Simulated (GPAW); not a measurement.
# Te (P3_121) in GPAW: notebook

One crystal, Te, is run at these levels: r2SCAN, TB-mBJ; tasks: equation of state, single point.

All numbers are computed with GPAW 26.7.0; they aren't measurements. Logs are shortened: lines on timing, memory, paths and dates and some standing lists are left out, and cuts for length are marked. The log counts tension as positive stress, the text compression.

### 1 The crystal as given

Symmetry: P3_121, No. 152, trigonal system. Conventional cell: a = 4.454 Å, b = 4.454 Å, c = 5.924 Å, α = 90.00°, β = 90.00°, γ = 120.00°. Te (site symmetry 2) is surrounded by 2 Te at 2.86 Å.

### 2 Equation of state, r2SCAN

run.py reads:

```python
from ase import Atoms
from ase.eos import EquationOfState
from ase.io import Trajectory
from ase.units import GPa
from gpaw import GPAW, PW

atoms = Atoms(['Te', 'Te', 'Te'],
              cell=[[4.454, 0.0, 0.0],
                    [-2.227, 3.8572771485, 0.0],
                    [0.0, 0.0, 5.924]],
              scaled_positions=[[0.731, 0.731, 0.0],
                                [0.0, 0.269, 0.6666666667],
                                [0.269, 0.0, 0.3333333333]],
              pbc=True)

traj = Trajectory('eos.traj', 'w')
volumes, energies = [], []
for x in [0.94, 0.96, 0.98, 1.0, 1.02, 1.04, 1.06]:
    a = atoms.copy()
    a.set_cell(atoms.cell * x**(1 / 3), scale_atoms=True)
    calc = GPAW(mode=PW(600),
                xc='MGGA_X_R2SCAN+MGGA_C_R2SCAN',
                kpts={'size': (6, 6, 4), 'gamma': True},
                occupations={'name': 'fermi-dirac', 'width': 0.05},
                nbands=19,
                convergence={'density': 1e-05, 'energy': 1e-05},
                maxiter=150,
                txt=f'eos-{x:.2f}.txt')
    a.calc = calc
    energies.append(a.get_potential_energy(force_consistent=True))
    volumes.append(a.get_volume())
    p = -a.get_stress()[:3].mean() / GPa
    calc.write(f'eos-{x:.2f}.gpw')
    traj.write(a)
    print(f'{x:.2f} {volumes[-1]:10.4f} A^3 {energies[-1]:14.6f} eV {p:9.3f} GPa', flush=True)

v0, e0, B = EquationOfState(volumes, energies, eos='birchmurnaghan').fit()
print(f'V0 = {v0:.4f} A^3, E0 = {e0:.6f} eV, B0 = {B / GPa:.2f} GPa')
```

Potentials or basis: GPAW PAW data sets (gpaw-data 1.2.1), pw.

On the command line:

```console
> OMP_NUM_THREADS=1 python run.py
```

The program printed:

```text
__  _  _
 | _ |_)|_||  |
 |__||  | ||/\| - 26.7.0

Input parameters:
  mode=PW(ecut=600.0),
  convergence={'density': 1e-05, 'energy': 1e-05},
  kpts=MonkhorstPack(size=(6, 6, 4), gamma=True),
  maxiter=150,
  nbands=19,
  occupations=Occupations(name='fermi-dirac', width=0.05),
  xc=XC(name='MGGA_X_R2SCAN+MGGA_C_R2SCAN')

Diagonalizing LCAO Hamiltonian
Converting LCAO to pw mode

        Te

           Te
              Te

Atoms  # Å, Bohr magnetons
|   | symbol |         x |        y |        z |    initial magnetic moments |
|---|--------|-----------|----------|----------|-----------------------------|
| 0 |     Te |  1.594704 | 2.762109 | 0.000000 | ( 0.0000,  0.0000,  0.0000) |
| 1 |     Te | -0.586834 | 1.016426 | 3.868712 | ( 0.0000,  0.0000,  0.0000) |
| 2 |     Te |  1.173668 | 0.000000 | 1.934356 | ( 0.0000,  0.0000,  0.0000) |

Unit cell  # Å
| periodic |         x |        y |        z |  lengths |     angles |
|----------|-----------|----------|----------|----------|------------|
|      yes |  4.363077 | 0.000000 | 0.000000 | 4.363077 |  90.000000 |
|      yes | -2.181538 | 3.778535 | 0.000000 | 4.363077 |  90.000000 |
|      yes |  0.000000 | 0.000000 | 5.803068 | 5.803068 | 120.000000 |

Number of symmetries: 2
Symmetry operations  # r_c * U_cc + t_c -> r_c
|   | kind |            matrix            |
|---|------|------------------------------|
| 0 |  E   |  1, 0, 0,  0, 1, 0,  0, 0, 1 |
| 1 |  C2  |  0, 1, 0,  1, 0, 0,  0, 0,-1 |

BZ-sampling:
  Number of BZ points: 144
  Number of IBZ points: 47

  Monkhorst-Pack size: [6, 6, 4]
  Monkhorst-Pack shift: [0.08333333333333333, 0.08333333333333333, 0.125]

K-points  # in reciprocal-cell coordinates
|     |                                coordinates |     weight |
|-----|--------------------------------------------|------------|
|   0 | (  0.00000000,   0.00000000,   0.00000000) | 0.00694444 |
|   1 | (  0.00000000,   0.00000000,   0.25000000) | 0.01388889 |
|   2 | (  0.00000000,   0.00000000,   0.50000000) | 0.00694444 |
|   3 | (  0.16666667,  -0.16666667,  -0.25000000) | 0.01388889 |
|   4 | (  0.16666667,  -0.16666667,   0.00000000) | 0.01388889 |
|   5 | (  0.16666667,  -0.16666667,   0.25000000) | 0.01388889 |
|   6 | (  0.16666667,  -0.16666667,   0.50000000) | 0.01388889 |
|   7 | (  0.16666667,   0.00000000,  -0.25000000) | 0.02777778 |
|   8 | (  0.16666667,   0.00000000,   0.00000000) | 0.02777778 |
|   9 | (  0.16666667,   0.00000000,   0.25000000) | 0.02777778 |
| ... |                                            |            |
|  46 | (  0.50000000,   0.50000000,   0.50000000) | 0.00694444 |

Plane wave coefficients: 3211
Cutoff: 600.0 eV

Spin-components: 1 (collinear spins)
Bands:           19
Projectors:      15
Spin-degeneracy: 2
Datatype:        complex128

Parallelization:
  kpt:    1
  domain: 1
  band:   1

Density:
  Valence electrons: 18.0
  Components: 1
  Grid points: [25 25 35]
  Charge: 0.0  # |e|

Potential:
  Grid points: [25 25 35]

species:
  Te:
    name:    Tellurium
    Z:       52.0
    valence: 6
    core:    46
    charge:  0.0  # [|e|]
    compensation charges:
      type: gauss
      rc: 0.36  # [Å]
      lmax: 2
    cutoffs:
      filter: 2.09  # [Å]
      core: 3.17  # [Å]
    projectors
    | kind |    occ | energy [eV] | rcut [Å] |
    |------|--------|-------------|----------|
    |   5s |  2.000 |     -15.089 |    1.180 |
    |   5p |  4.000 |      -5.955 |    1.196 |
    |    s |        |      12.123 |    1.180 |
    |    p |        |      21.256 |    1.196 |
    |    d |        |       0.000 |    1.238 |

    Using partial waves for Te as LCAO basis

Reference energy: -554372.050302  # eV

eigensolver:
  PPCG
  Converge bands: occupied
  niter=2

density mixing:
  MSR1-Mixer
  Pratt-step length: 0.05
  Maximum mixing coefficient: 0.75
  Old densities: 10
  SVD Regularization: 0.005
  Good broyden scale: 1.0
  Trust region scale: 1.0
  Backstep threshold: 4.0
  History deletion threshold: 6.0
  Fourier metric: weight=20.0, sigma=0.015

occupation numbers:
  Fermi-Dirac:
    width: 0.0500  # eV

poisson solver:
  ecut: 4800.0  # eV

xc functional:
  name: MGGA_X_R2SCAN+MGGA_C_R2SCAN with 2 nearest neighbor stencil

convergence criteria:
- Maximum integral of absolute [dens]ity change: 1e-05 electrons / valence electron
- Maximum [total energy] change in last 3 cyles: 1e-05 eV / valence electron
- Maximum integral of absolute [eigenst]ate change: 4e-08 eV^2 / valence electron
maximum number of iterations: 150

SCF iterations
|iter     | |      energy | eigst |  dens |
|---------|-|-------------|-------|-------|
|iter:   1| |  -57.991891 | -0.28 |       |
|iter:   2| |  -54.921548 | -1.49 | -1.25 |
|iter:   3| |-3848761.339686 | +5.85 | -1.23 |
|iter:   4| |  -36.324915 | +2.33 | +2.50 |
|iter:   5| |  -54.702878 | +0.66 | -0.62 |
|iter:   6| |  -54.954389 | -0.88 | -1.46 |
|iter:   7| |  -54.960784 | -2.47 | -1.74 |
|iter:   8| |  -54.964530 | -2.77 | -1.79 |
|iter:   9| |  -54.965421 | -4.41 | -2.28 |
|iter:  10| |  -54.965507 | -5.37 | -2.73 |
|iter:  11| |  -54.965554c| -5.54 | -2.85 |
|iter:  12| |  -54.965559c| -6.53 | -3.14 |
|iter:  13| |  -54.965562c| -6.73 | -3.27 |
|iter:  14| |  -54.965563c| -6.87 | -3.48 |
|iter:  15| |  -54.965563c| -7.28 | -3.85 |
|iter:  16| |  -54.965563c| -8.05c| -4.80 |
|iter:  17| |  -54.965563c| -8.80c| -5.37c|

Converged in 17 steps
Energy contributions relative to reference atoms: (reference = -554372.050302)

Energy contributions:
  Kinetic:           7.131584
  Coulomb:          -5.420903
  Zero:             -0.402973
  External:          0.000000
  Xc:              -56.272970
  Entropy:          -0.000602
  Spinorbit:         0.000000
  ----------------------------
  Free energy:     -54.965864
  Extrapolated:    -54.965563

dipole moment: (-9.285618, -16.083162, -24.700493)  # |e|*Ang

Fermi level: 6.624
Eigenvalues  # (at kpt = [0.000, 0.000, 0.000])
| band index |      eig [eV] | occ [0-2] |
|------------|---------------|-----------|
|          0 |        -8.295 |     2.000 |
|          1 |        -4.463 |     2.000 |
|          2 |        -4.463 |     2.000 |
|          3 |         2.890 |     2.000 |
|          4 |         3.420 |     2.000 |
|          5 |         3.420 |     2.000 |
|          6 |         4.488 |     2.000 |
|          7 |         4.488 |     2.000 |
|          8 |         5.339 |     2.000 |
|          9 |         7.568 |     0.000 |
|         10 |         7.568 |     0.000 |
|         11 |         8.200 |     0.000 |
|         12 |        11.648 |     0.000 |
|         13 |        11.648 |     0.000 |
|         14 |        13.095 |     0.000 |
|         15 |        13.095 |     0.000 |
|         16 |        13.136 |     0.000 |
|        ... |               |           |
|         18 |        13.511 |     0.000 |

Gap: 0.339 eV
Transition (v -> c):
  (s=0, k=32, n=8, [0.33, 0.33, 0.50]) -> (s=0, k=32, n=9, [0.33, 0.33, 0.50])
No difference between direct/indirect transitions

Stress tensor  # eV/Ang^3
|         x |         y |         z |
|-----------|-----------|-----------|
| -0.023232 | -0.000000 | -0.000000 |
| -0.000000 | -0.023232 |  0.000000 |
| -0.000000 |  0.000000 | -0.031991 |

# Writing to eos-0.94.gpw (mode='')
```

Wall time 20 min (1 thread of Arm Neoverse V2, shared host); peak memory 0.76 GiB.

Results:

| Quantity | Value |
| --- | --- |
| Equilibrium volume | 34.32 Å³/atom (rough: see the caveat) |
| Bulk modulus at fixed shape and positions | 48 GPa (rough) |

Energy against volume, from the lowest point:
```tsv
volume (Å³/atom)	energy (meV/atom)
31.890	29.43
32.568	14.51
33.247	5.01
33.925	0.34
34.604	0.00
35.282	3.54
35.961	10.55
```

Caveat: the cell was scaled at fixed shape and fractional positions, which overstates the stiffness of a crystal with free parameters, most of all of layers and chains; the PAW data sets were made with another functional, which shifts forces and pressure a little. The run has no spin-orbit coupling, so splittings on Te are missing.

### 3 Single point, TB-mBJ

run.py reads:

```python
from ase import Atoms
from ase.dft.bandgap import bandgap
from ase.io import write
from gpaw import GPAW, PW

atoms = Atoms(['Te', 'Te', 'Te'],
              cell=[[4.454, 0.0, 0.0],
                    [-2.227, 3.8572771485, 0.0],
                    [0.0, 0.0, 5.924]],
              scaled_positions=[[0.731, 0.731, 0.0],
                                [0.0, 0.269, 0.6666666667],
                                [0.269, 0.0, 0.3333333333]],
              pbc=True)

calc = GPAW(mode=PW(600),
            xc='TB09',
            kpts={'size': (6, 6, 4), 'gamma': True},
            occupations={'name': 'fermi-dirac', 'width': 0.05},
            nbands=19,
            convergence={'density': 1e-05, 'energy': 1e-05},
            eigensolver='cg',
            maxiter=150,
            txt='gpaw.txt')
atoms.calc = calc
energy = atoms.get_potential_energy()
calc.write('gs.gpw')
write('result.traj', atoms)
print('Fermi level:', round(calc.get_fermi_level(), 4), 'eV')
print(f'Gap: {bandgap(calc)[0]:.4f} eV, direct: {bandgap(calc, direct=True)[0]:.4f} eV')
```

Potentials or basis: GPAW PAW data sets for LDA (gpaw-data 1.2.1), pw.

On the command line:

```console
> OMP_NUM_THREADS=1 python run.py
```

Run time: 2.1 min. Hardware: 1 thread of Arm Neoverse V2, shared host; peak memory 0.28 GiB.

It converged, with:

- Band gap on the k mesh: 0.39 eV, direct

Levels at points of the mesh, in eV from the valence-band top:
```
           k point  band 5  band 6  band 7  band 8  band 9  band 10  band 11  band 12  band 13  band 14
(0.00, 0.00, 0.00)   -2.70   -2.70   -1.65   -1.65   -0.88     1.16     1.16     1.80     5.26     5.26
(0.00, 0.00, 0.50)   -2.67   -2.67   -1.36   -1.01   -1.01     0.59     0.74     0.74     4.30     5.50
(0.50, 0.00, 0.00)   -4.35   -3.54   -3.41   -0.98   -0.82     1.02     1.09     3.35     3.84     7.83
(0.50, 0.00, 0.50)   -3.65   -3.55   -2.40   -2.09   -0.17     0.91     2.09     2.72     4.91     5.58
(0.50, 0.50, 0.00)   -4.35   -3.54   -3.41   -0.98   -0.82     1.02     1.09     3.35     3.84     7.83
(0.50, 0.50, 0.50)   -3.65   -3.55   -2.40   -2.09   -0.17     0.91     2.09     2.72     4.91     5.58
```

Caveat: a model potential gives levels but no total energy; the PAW data sets were made with another functional, which shifts forces and pressure a little; spin-orbit coupling is left out, which moves the levels of the heavy elements.
